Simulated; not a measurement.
Runs of the program on EuZn2Sb2. Symmetry: P-3m1, No. 164, trigonal system. The conventional cell has a = 4.511 Å, b = 4.511 Å, c = 7.523 Å, α = 90.00°, β = 90.00°, γ = 120.00°. Around Eu (site symmetry -3m) lie 6 Sb at 3.29 Å and 6 Zn at 3.77 Å. Around Sb (site symmetry 3m) lie 4 Zn at 2.70 to 2.79 Å. Zn (site symmetry 3m) is surrounded by 4 Sb at 2.70 to 2.79 Å. The cell is a database's computed one.

| task | level | spin | cell | k mesh | cutoff (eV) | points for each segment of the path | gap on the mesh (eV) | pressure (GPa) | moment (μB) | relaxed volume (Å³/atom) | largest force (eV/Å) |
| --- | --- | --- | --- | --- | --- | --- | --- | --- | --- | --- | --- |
| band structure | BLYP | collinear, ferromagnetic start | as given | 7 × 7 × 4 | 420 | 14 | none | (a) | 6.95 | - | 0.28 |
| relaxation of cell and atoms | BLYP | collinear, ferromagnetic start | relaxed | 7 × 7 × 4 | 420 | - | - | 0.0 | 6.95 | 28.87 | 0.01 |
| band structure | r2SCAN | collinear, ferromagnetic start | as given | 7 × 7 × 4 | 500 | 14 | none | -0.2 | 6.96 | - | 0.03 |
| relaxation of cell and atoms | revPBE | collinear, ferromagnetic start | relaxed | 7 × 7 × 4 | 420 | - | - | 0.0 | 6.95 | 27.66 | - |
| band structure | r2SCAN | non-collinear, ferromagnetic start, SOC | as given | 5 × 5 × 3 | 500 | 14 | none | -0.2 | (b) | - | 0.03 |

Alike in all rows: potentials or basis built-in PAW; smearing fermi-dirac 0.05 eV.

Fill in the values left out.

(a) 4.1; (b) 6.91.

Caveats: a cell with one magnetic atom can't hold antiferromagnetic order, which such compounds often take; without U or exact exchange the f levels are misplaced, which can close gaps and shift moments and volumes; the PAW data sets come from PBE, with cores solved anew for the run's functional, which leaves a small shift of forces and pressure; spin-orbit coupling is left out, which moves the levels of the heavy elements (some runs); the plane-wave basis is chosen anew once the cell has moved, so the energies of steps on either side of that aren't comparable (some runs); the magnetic or orbital state may not be the lowest (some runs).

A k mesh can miss the band edges, and rows without SOC leave out spin-orbit coupling on Eu, Sb.

A gap of «none» marks a metal or a gap under the smearing width.

Runs at the PBE level aren't shown here.

Wall-clock times with 5 atoms in the input: BLYP band structure, 26 s; revPBE cell relaxation, 45 s; BLYP cell relaxation, 51 s; r2SCAN band structure, 67 s; r2SCAN band structure with spin-orbit coupling, 7.2 min. They ran on 2 threads of Intel Xeon 6975P-C (Granite Rapids) or Intel Xeon Platinum 8488C (Sapphire Rapids). Launch command: `dft run input.yaml --threads 2 --pin off --max-ram 5632MiB --backend cpu --events-out ev --progress --plain --runs-dir out`. This isn't a like-for-like benchmark. The hosts were shared, and the program was a development build.
